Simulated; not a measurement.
# BeTe (F-43m): phonons against volume, part 2 of 4

Wanted: mode Grüneisen parameters of BeTe and a free-energy fit over volumes.

Experimental results on record:
- bulk modulus 67 GPa near room temperature (given in “High-Throughput Prediction of Finite-Temperature Properties using the Quasi-Harmonic Approximation”, 2016, arXiv:1603.06924)

DFT PBE, scalar-relativistic, plane waves, PAW.

So far. Step 2 (Probe on a coarse mesh): The start is under 4.3 GPa at this level and looks like an insulator or semiconductor on this mesh. Step 4 (Tight relaxation): The residual pressure is 0.0049 GPa, small enough for phonons.

The database entry behind the starting cell differs from later determinations by our own check (an axis about 1.5 % short against later determinations), so it need not match the best structure at ambient conditions.

In doubt: the program warns that the response may not be converged on this k-mesh (steps 5, 7), which bears on the force constants and all frequencies.

### Step 5. Phonons, V/V0 1

The same q-mesh and k-mesh are kept at every volume, so that much of their error can cancel in the differences.

Input file input.yaml:

```yaml
crystal:
  lattice:
    - [0.0, 2.8318743641, 2.8318743641]
    - [2.8318743641, 0.0, 2.8318743641]
    - [2.8318743641, 2.8318743641, 0.0]
  atoms:
    - { symbol: Be, position: [0.0, 0.0, 0.0] }
    - { symbol: Te, position: [0.25, 0.25, 0.25] }
kpoints:
  mp_grid: { grid: [8, 8, 8] }
hamiltonian:
  xc: pbe
scf:
  occupations: { method: fixed }
output:
  eigenvalues: true
phonons:
  method: dfpt
  dielectric: true
  rigid_motions: translations
  qmesh: [4, 4, 4]
  temperatures: { t_max: 1000, t_step: 50 }
  qpath:
    path:
      - [[0.0, 0.0, 0.0], [-0.5, -0.5, 0.0], [-0.375, -0.375, 0.25]]
      - [[-0.375, 0.0, 0.375], [0.0, 0.0, 0.0], [0.0, 0.0, 0.5], [-0.5, -0.25, 0.25], [-0.5, -0.5, 0.0]]
    npoints: 10
```

Started as:

```sh
$ dft run input.yaml --threads 2 --pin off --max-ram 5120MiB --backend cpu --events-out ev --progress --plain --runs-dir out
```

Numbers of over 12 decimals in the logs are rounded to 6 here.

Log:

```text
Warning: phonons: the dynamical matrix that this run interpolates holds no multipole term above the dipole-dipole one, and a site of this crystal is no centre of inversion, so its interpolated transverse optical and acoustic branches and sound speeds can stay off near Gamma, and the density of states and the thermodynamics with them. What a run solves at a wave vector of phonons.qpoints, Gamma apart, where the deck admits one, is free of this, and under fd what a larger phonons.supercell samples
[...]
Crystal: 2 atoms, lattice volume = 45.421 Å³
Basis set: ecut = 420 eV, 893 PW (Γ), exchange–correlation on 54×54×54 points (8 copies of the dense FFT grid, shifted against one another)
Bands: 13, of which v1, the nominal top of the filled ones, is band 9 counted from 1 (8 counted from 0)
Symmetry: 24 space group operations
k-points: 95 of 512 (irreducible under 4 space group operations, time reversal used)
[...]
SCF iter   1: F=—  HF=-7073.444896 eV  |F-HF|=—  |Δ(HF+E_count)|=         —  Δρ=5.07e-4  dr2=1.45e-4  ethr=1.77e-3  ⟨swp⟩=5.5  Hψ=6766  notcnv=0  defer=142
[...]
SCF iter   9: F=-7073.444791 eV  HF=-7073.444791 eV  |F-HF|=4.37e-11  |Δ(HF+E_count)|=  1.05e-10  Δρ=2.45e-7  dr2=5.33e-11  ethr=1.00e-12  ⟨swp⟩=8.1  Hψ=6969  notcnv=0
SCF 1 converged in 9 iterations: F = -7073.444791 eV  dr2 = 5.33e-11
[...]
DFPT response loops at Γ: preconditioner auto → none (the input reference at scf.mixing.eps_inf says where Resta's filter doesn't serve); β = 0.50; Broyden in place of MSR1
── the response to a field inside a basis, on 8×8×8 k-points: an SCF that follows is theirs, and a resumed run solves both again ──
Bands: 10, of which v1, the nominal top of the filled ones, is band 9 counted from 1 (8 counted from 0)
k-points: 60 of 512 (irreducible under 6 space group operations, time reversal used)
[...]
Eigensolver: Dense (60 Hₖ)
SCF iter   1: F=—  HF=-7073.444541 eV  |F-HF|=—  |Δ(HF+E_count)|=         —  Δρ=9.18e-5  dr2=9.74e-7  ethr=1.00e-1
[...]
SCF iter   3: F=-7073.444543 eV  HF=-7073.444543 eV  |F-HF|=1.95e-8  |Δ(HF+E_count)|=   4.77e-7  Δρ=1.25e-5  dr2=3.42e-8  ethr=1.19e-9
SCF 1 converged in 3 iterations: F = -7073.444543 eV  dr2 = 3.42e-8
[...]
WARN: field response: ε∞ stands inside a basis, on 8×8×8 points; the force constants stand on the 8×8×8 k-mesh, whose period is 13.00 times the interband length at k = (0.0000, 0.0000, 0.0000), direct gap 3.642 eV, under 14: take them and everything formed from them as unconverged, and compare with a denser kpoints.mp_grid
NSCF: frozen V_eff on 29 k-points
[...]
DFPT response loops at q = (0, 0, -0.5) (fractional): preconditioner auto → Resta (q_TF=auto, 2.338 Å⁻¹)  ε∞=5.4 (no band partly filled); β = 1.00, the filter's whole step (`scf.mixing.beta` (0.50) is not read by the response loops at its default; to damp them type it under 1.00, their step now; it binds the ground state too); Broyden in place of MSR1
[...]
SCF converged after 9 iterations
Free energy (F): -7073.444791 eV
[...]
Internal energy: -7073.444791 eV  (E = F + TS)
E sigma→0 (E₀):  -7073.444791 eV
Fermi energy:    7.184913 eV
[...]
--- Band table (eV; the first three rows and the last of 95) ---
  k-point 0: bands = [... 5 lower, -5.0026, 7.1849, 7.1849, 7.1849, 10.8264, 10.8264, 10.8264, 10.8871]
  k-point 1: bands = [... 5 lower, -4.8588, 5.8947, 6.9577, 6.9577, 10.7058, 11.1620, 11.1620, 12.2044]
  k-point 2: bands = [... 5 lower, -4.4632, 3.9287, 6.5313, 6.5313, 10.4726, 11.6875, 11.6875, 14.1381]
  k-point 94: bands = [... 5 lower, -3.1981, 2.6812, 3.5876, 4.0662, 12.4815, 12.7217, 12.7773, 13.3206]
--- Phonons (Γ-DFPT): 2 representative perturbations + reference, on 95 of 512 k-points (Σ response iterations 7) ---
  k mesh reduced under 4 symmetry operations, with k and −k counted as one. Each operation leaves every solved perturbation unchanged. A smaller set is not considered because the run solves the response to a homogeneous field
  ASR residual: 1.271e-4 → 0.000e0 eV/Å²; symmetrization residual: 1.505e-6 eV/Å²
  ASR residual per site (eV/Å²): 3.46e-5 1.27e-4
  Γ frequencies (cm⁻¹): 0.00 0.00 0.00 453.94 453.94 453.94
  ε∞ (high-frequency dielectric tensor):
        7.414761     0.000000     0.000000
        0.000000     7.414761     0.000000
        0.000000     0.000000     7.414761
  ε⁰ (static dielectric tensor: ions relaxed, cell fixed):
        8.571797     0.000000     0.000000
        0.000000     8.571797     0.000000
        0.000000     0.000000     8.571797
  ε⁰ − ε∞ (ionic part):
        1.157036    -0.000000     0.000000
       -0.000000     1.157036     0.000000
        0.000000     0.000000     1.157036
  softest optical mode at Γ: 453.94 cm⁻¹; the repairs (sum rule, projections) moved no ω² at Γ by more than (1.15 cm⁻¹)²
  Born effective charges Z* (e; rows j = field, columns β = displacement):
    site 0:
         1.36108    0.00000   -0.00000
        -0.00000    1.36108   -0.00000
         0.00000   -0.00000    1.36108
    site 1:
        -1.36108   -0.00000    0.00000
         0.00000   -1.36108    0.00000
        -0.00000    0.00000   -1.36108
  Z* charge neutrality: 4.466e-4 e pre-enforcement
  solved inside a basis spanned on kpoints, on 8×8×8 k-points, its susceptibility summed on 12×12×12: ε∞ is read to err by 2.0e-2, Z* by 1.7e-2 e (field_mesh: kpoints solves on kpoints); Z* is corrected for what the basis lacks
  optical modes at Γ without the LO–TO term, one row a degenerate level:
      ω (cm⁻¹)  modes    IR ((D/Å)²/amu)
        453.94      3            15.2321
  optical modes at Γ + LO–TO along q̂ = [1.0000, 0.0000, 0.0000]:
      ω (cm⁻¹)  modes    IR ((D/Å)²/amu)
        453.94      2            10.1547
        488.07      1             5.0774
  optical modes at Γ + LO–TO along q̂ = [0.0000, 1.0000, 0.0000]:
      ω (cm⁻¹)  modes    IR ((D/Å)²/amu)
        453.94      2            10.1547
        488.07      1             5.0774
  optical modes at Γ + LO–TO along q̂ = [0.0000, 0.0000, 1.0000]:
      ω (cm⁻¹)  modes    IR ((D/Å)²/amu)
        453.94      2            10.1547
        488.07      1             5.0774
--- Phonons (arbitrary-q DFPT): 8 irreducible q on the 4×4×4 mesh ---
  q = [0.0000, 0.0000, 0.0000] (star 1, of the zone-centre solve; hermiticity 4.72e-7, symmetrization 3.54e-13): -0.00 -0.00 0.00 453.94 453.94 453.94
  q = [0.0000, 0.0000, 0.2500] (star 8, 2 solved perturbations on 288 of 512 k-point pairs; hermiticity 2.59e-7, symmetrization 1.31e-12): 55.10 55.10 112.14 443.47 443.47 490.45
[...]
q = [0.0000, 0.2500, 0.2500] (star 6, 4 solved perturbations in 528 linear systems a pass and spin channel, the states on 164 of 512 k-point pairs; hermiticity 3.69e-7, symmetrization 4.28e-13): 75.84 75.84 113.71 426.15 426.15 506.02
[...]
sum rule: each row above includes the acoustic sum rule's correction from the zone centre's row sums; it moved no ω² by more than (1.02 cm⁻¹)²
  mesh force constants: q→R imaginary residual 1.37e-18; ASR residual 1.271e-4 → 0.000e0 eV/Å²; symmetrization residual 3.553e-15 eV/Å²
  interpolated dispersion: 63 rows × 6 modes
  density of states and harmonic sums: on the 20×20×20 q-mesh, interpolated from the force constants of a 4×4×4 supercell (with the dipole–dipole term)
  largest difference from the sums on the solved wave vectors: F 1.18e-2 eV, S 1.58e-5 and C_V 4.00e-6 eV/K
  zero-point energy: 0.102862 eV/cell   skipped modes (ω ≤ 0): 3   left out of the sums: 6.25e-5 of the cell's modes: C_V's classical limit lies that fraction below 3 k_B per atom; for a crystal, a wire or a layer, F and S can be off by more, and a phonons.interpolated_qmesh denser along its periods is the remedy for the sampling
```

The job ended after 3.1 min (2 threads of Arm Neoverse V1, shared host; peak memory 0.99 GiB).

This step gave:

| Property | Result |
| --- | --- |
| Γ frequencies | 0, 0, 0, 453.9, 453.9, 453.9 cm⁻¹ (negative: imaginary) |
| lowest frequency on the path | 0 cm⁻¹ |
| zero-point energy | 0.1029 eV/cell |
| point group | -43m |
| highest frequency | 527.7 cm⁻¹ |
| Debye temperature from the second moment | 607 K |

LO-TO term included. Phonon branches along the path, in cm⁻¹:

```csv
point,branch 1,branch 2,branch 3,branch 4,branch 5,branch 6
Γ,0,0,0,454,454,488
halfway,76,76,114,426,426,506
X,98,98,156,411,411,528
halfway,98,108,153,412,413,515
U,95,125,144,416,418,490
jump to K,95,125,144,416,418,490
halfway,65,89,116,440,444,477
Γ,0,0,0,454,454,488
halfway,55,55,112,444,444,490
L,70,70,155,440,440,494
halfway,89,108,147,423,441,470
W,114,125,137,411,442,462
halfway,106,108,150,411,418,503
X,98,98,156,411,411,528
```

The phonon branches as a text plot (rows in cm⁻¹):

```
    517 |      *********                                      ***
    495 |******         ***       ******************        **
    473 |                  *******                  *****  *
    451 |****                  ****************************
    429 |    ****         *******                 *****    ***
    407 |        **********                            **********
    385 |
    363 |
    341 |
    319 |
    297 |
    275 |
    253 |
    231 |
    209 |
    187 |
    165 |           ***                          **            **
    143 |        ***   ********               ***  ************
    121 |      **       *********           **         *******
     99 |    **  ***********   ***         *        *****    ****
     77 |   *  **           **** ***      *    *******
     55 |  ****                 *****    * ****
     33 | **                      ****  ***
     11 |**                          ****
         Γ           X  U|K            Γ         L        W     X
```

The phonon density of states has structure finer than the step of the table below, so its rows give means over 20 cm⁻¹, whole bins alone (the curve runs from 2.5 to 528 cm⁻¹). Peaks (cm⁻¹: height): 97.5: 0.0485, 142.5: 0.0546, 412.5: 0.0541, 442.5: 0.0793, 487.5: 0.0383.

Tetrahedra on 20 20 20, mean over bins of 5 cm⁻¹. Phonon density of states against wavenumber; means over each step:

```csv
wavenumber (cm⁻¹),phonon density of states (1/cm⁻¹/cell)
20,7.8e-4
40,0.00348
60,0.0121
80,0.0328
100,0.0390
120,0.0237
140,0.0331
160,0.00501
180,0
200,0
220,0
240,0
260,0
280,0
300,0
320,0
340,0
360,0
380,0
400,0.00338
420,0.0432
440,0.0519
460,0.00744
480,0.0282
500,0.0131
```

Harmonic. Thermo, by row:

| T (K) | F_vib (meV/atom) | S (J/mol-atom/K) | C_V (J/mol-atom/K) |
| --- | --- | --- | --- |
| 0 | 51.43 | 0 | 0 |
| 50 | 50.94 | 3.203 | 6.299 |
| 100 | 47.68 | 9.25 | 11.13 |
| 150 | 41.51 | 14.45 | 14.66 |
| 200 | 32.8 | 19.07 | 17.46 |
| 250 | 21.83 | 23.19 | 19.44 |
| 300 | 8.85 | 26.86 | 20.79 |
| 350 | -5.94 | 30.14 | 21.73 |
| 400 | -22.33 | 33.09 | 22.39 |
| 450 | -40.18 | 35.76 | 22.88 |
| 500 | -59.35 | 38.19 | 23.24 |
| 550 | -79.73 | 40.41 | 23.52 |
| 600 | -101.2 | 42.47 | 23.73 |
| 650 | -123.7 | 44.38 | 23.9 |
| 700 | -147.2 | 46.16 | 24.04 |
| 750 | -171.5 | 47.82 | 24.15 |
| 800 | -196.7 | 49.38 | 24.25 |
| 850 | -222.7 | 50.85 | 24.32 |
| 900 | -249.4 | 52.24 | 24.39 |
| 950 | -276.8 | 53.56 | 24.44 |
| 1000 | -304.9 | 54.82 | 24.49 |

The modes has structure finer than the step of the table below, so its rows give means over 20 cm⁻¹, whole bins alone (the curve runs from -10 to 553 cm⁻¹). Peaks (cm⁻¹: height): Be 439.7: 0.0663, 485.7: 0.0301; Te 96.2: 0.0420, 142.3: 0.0432.

Phonopy on the run's constants, 17x17x17 mesh, Gaussian sigma 4.0 cm⁻¹. Table of modes by wavenumber; means over each step; values in 1/cm⁻¹/cell:

```csv
wavenumber (cm⁻¹),Be,Te
0,1.2e-6,5.1e-5
20,5.7e-5,8.0e-4
40,2.2e-4,0.00332
60,7.1e-4,0.0118
80,0.00166,0.0308
100,0.00168,0.0368
120,8.1e-4,0.0232
140,3.3e-4,0.0319
160,2.6e-5,0.00591
180,0,3.0e-7
200,0,0
220,0,0
240,0,0
260,0,0
280,0,0
300,0,0
320,0,0
340,0,0
360,0,0
380,0,0
400,0.00468,2.3e-4
420,0.0402,0.00195
440,0.0481,0.00245
460,0.00882,2.0e-4
480,0.0264,3.9e-4
500,0.0132,2.6e-4
520,0.00299,1.7e-5
540,6.5e-5,0
```

Born charge (rows field, columns displacement) (e), principal values of the symmetric part by kind of site:

```csv
atom,atoms with these values,low,middle,high,mean
Be1,1,1.36,1.36,1.36,1.36
Te2,1,-1.36,-1.36,-1.36,-1.36
```

In full for Te2:

```
-1.36  0.00  0.00
 0.00 -1.36  0.00
 0.00  0.00 -1.36
```

ε∞:

```
7.41 0.00 0.00
0.00 7.41 0.00
0.00 0.00 7.41
```

No LO-TO term. The modes at Γ (shares of kinetic energy by element, %):

```csv
mode,frequency (cm⁻¹),symmetry,Be %,Te %
1,0.0,T2,7,93
2,0.0,T2,7,93
3,0.0,T2,7,93
4,453.9,T2,93,7
5,453.9,T2,93,7
6,453.9,T2,93,7
```

Displacements in mode 6 (453.9 cm⁻¹), the largest set to 1:
```
Be1  0.00  1.00 -0.36
Te2  0.00 -0.07  0.03
```

No mode is imaginary beyond numerical noise at the solved wavevectors.

### Step 6. A cell at another volume, V/V0 1.015

Symmetry fixes every atom, so a single point at the scaled cell gives the energy and pressure of this member.

The cell differs from the one that the last finished run ended in (a 4.005 → 4.025 Å, b 4.005 → 4.025 Å, c 4.005 → 4.025 Å).

input.yaml, the sections that differ from step 5:

```yaml
crystal:
  lattice:
    - [0.0, 2.8459635232, 2.8459635232]
    - [2.8459635232, 0.0, 2.8459635232]
    - [2.8459635232, 2.8459635232, 0.0]
  atoms:
    - { symbol: Be, position: [0.0, 0.0, 0.0] }
    - { symbol: Te, position: [0.25, 0.25, 0.25] }
output:
  forces: true
  stress: true
  eigenvalues: true
# kpoints, hamiltonian, scf: as in step 5
# phonons: removed
```

Log:

```text
[...]
Crystal: 2 atoms, lattice volume = 46.102 Å³
Basis set: ecut = 420 eV, 893 PW (Γ), exchange–correlation on 54×54×54 points (8 copies of the dense FFT grid, shifted against one another)
Bands: 13, of which v1, the nominal top of the filled ones, is band 9 counted from 1 (8 counted from 0)
Symmetry: 24 space group operations
[...]
k-points: 29 of 512 (time reversal used)
[...]
SCF iter   1: F=—  HF=-7073.443112 eV  |F-HF|=—  |Δ(HF+E_count)|=         —  Δρ=5.25e-4  dr2=1.69e-4  ethr=1.77e-3  ⟨swp⟩=5.4  Hψ=2065  notcnv=0  defer=41
[...]
SCF iter   7: F=-7073.443047 eV  HF=-7073.443047 eV  |F-HF|=1.64e-8  |Δ(HF+E_count)|=   8.66e-8  Δρ=4.60e-6  dr2=1.90e-8  ethr=5.56e-10  ⟨swp⟩=8.7  Hψ=1837  notcnv=0
SCF 1 converged in 7 iterations: F = -7073.443047 eV  dr2 = 1.90e-8
[...]
SCF converged after 7 iterations
Free energy (F): -7073.443047 eV
[...]
Internal energy: -7073.443047 eV  (E = F + TS)
E sigma→0 (E₀):  -7073.443047 eV
Fermi energy:    6.989383 eV
[...]
--- Stress (GPa, compression-positive) ---
       -0.810898      -0.000000      -0.000000
       -0.000000      -0.810898       0.000000
       -0.000000       0.000000      -0.810898
  P = ⅓ Tr σ = -0.8109 GPa (-8.109 kbar)
--- Band table (eV; the first three rows and the last of 29) ---
  k-point 0: bands = [... 5 lower, -5.1033, 6.9894, 6.9894, 6.9894, 10.5851, 10.6415, 10.6415, 10.6415]
  k-point 1: bands = [... 5 lower, -4.9627, 5.7172, 6.7684, 6.7684, 10.4787, 10.9699, 10.9699, 11.9293]
  k-point 2: bands = [... 5 lower, -4.5766, 3.7825, 6.3515, 6.3515, 10.2417, 11.4886, 11.4886, 13.8631]
  k-point 28: bands = [... 5 lower, -3.3509, 2.5488, 3.4686, 3.9396, 12.2774, 12.4935, 12.5916, 13.0626]
```

Run time: 1.1 s. Hardware: 2 threads; peak memory 0.29 GiB; 2.1 s of CPU time.

Numbers from this step:

- pressure: -0.8109 GPa
- gap on the k-mesh: 2.063 eV
- volume per atom: 23.05 Å³

At this level the gap is 2.06 eV on the k-mesh of the self-consistent run, which can miss the band edges.

### Step 7. Phonons, V/V0 1.015

The same q-mesh and k-mesh are kept at every volume, so that much of their error can cancel in the differences.

input.yaml, the sections that differ from step 6:

```yaml
output:
  eigenvalues: true
phonons:
  method: dfpt
  dielectric: true
  rigid_motions: translations
  qmesh: [4, 4, 4]
  temperatures: { t_max: 1000, t_step: 50 }
  qpath:
    path:
      - [[0.0, 0.0, 0.0], [-0.5, -0.5, 0.0], [-0.375, -0.375, 0.25]]
      - [[-0.375, 0.0, 0.375], [0.0, 0.0, 0.0], [0.0, 0.0, 0.5], [-0.5, -0.25, 0.25], [-0.5, -0.5, 0.0]]
    npoints: 10
# crystal, kpoints, hamiltonian, scf: as in step 6
```

Log:

```text
[...]
Crystal: 2 atoms, lattice volume = 46.102 Å³
Basis set: ecut = 420 eV, 893 PW (Γ), exchange–correlation on 54×54×54 points (8 copies of the dense FFT grid, shifted against one another)
Bands: 13, of which v1, the nominal top of the filled ones, is band 9 counted from 1 (8 counted from 0)
Symmetry: 24 space group operations
k-points: 95 of 512 (irreducible under 4 space group operations, time reversal used)
[...]
optical modes at Γ + LO–TO along q̂ = [0.0000, 1.0000, 0.0000]:
      ω (cm⁻¹)  modes    IR ((D/Å)²/amu)
        444.61      2            10.6209
        480.55      1             5.3105
  optical modes at Γ + LO–TO along q̂ = [0.0000, 0.0000, 1.0000]:
      ω (cm⁻¹)  modes    IR ((D/Å)²/amu)
        444.61      2            10.6209
        480.55      1             5.3105
--- Phonons (arbitrary-q DFPT): 8 irreducible q on the 4×4×4 mesh ---
[...]
interpolated dispersion: 63 rows × 6 modes
[...]
[key lines of the parts left out:]
SCF converged after 8 iterations
Free energy (F): -7073.443047 eV
Fermi energy:    6.989417 eV
```

Wall time 3 min (2 threads); peak memory 1 GiB.

LO-TO term included. The phonon branches at the labelled points (cm⁻¹):

```csv
point,branch 1,branch 2,branch 3,branch 4,branch 5,branch 6
Γ,0,0,0,445,445,480
halfway,76,76,112,416,416,498
X,98,98,154,400,400,520
halfway,98,108,150,401,402,507
U,95,124,142,404,407,482
jump to K,95,124,142,404,407,482
halfway,65,89,115,430,434,468
Γ,0,0,0,445,445,480
halfway,55,55,110,434,434,482
L,70,70,153,430,430,485
halfway,89,107,145,412,431,462
W,114,124,135,400,431,453
halfway,106,108,148,400,407,495
X,98,98,154,400,400,520
```

The phonon branches as a text plot (rows in cm⁻¹):

```
    509 |      *********                                      ***
    487 |******         ***       ******************         *
    465 |                  *******                  *****  **
    444 |***                    *************            **
    422 |   ****            *****            ****************
    400 |       ************                           **********
    379 |
    357 |
    336 |
    314 |
    292 |
    271 |
    249 |
    227 |
    206 |
    184 |
    162 |           ***                          **            **
    141 |        ***   ********               ***  ************
    119 |      **       *********           **         *******
     97 |    **  ************  ***         *        *****     ***
     76 |   *  **            *** ***      *   ********
     54 |  ****                 *****    * ***
     32 | **                      ****  ***
     11 |**                          ****
         Γ           X  U|K            Γ         L        W     X
```

No mode is imaginary beyond numerical noise at the solved wavevectors. The highest zone-centre mode (no LO–TO term) moved by -2.1 % for a volume change of +1.5 %.

[end of part 2 of 4]

[Logs are printed without paths, hosts, clocks, repeated set-up lines and the standing remarks that a program may print on its own settings, such as how far it seeks lower states.]

[Hosts, paths, dates, database ids (printed as entryN), source tags and the programs' standing remarks are cut or masked in the printed files.]

[A step with changed settings may run another functional than the one named; its input shows which.]

[Of the runs on displaced cells, only some may be shown.]
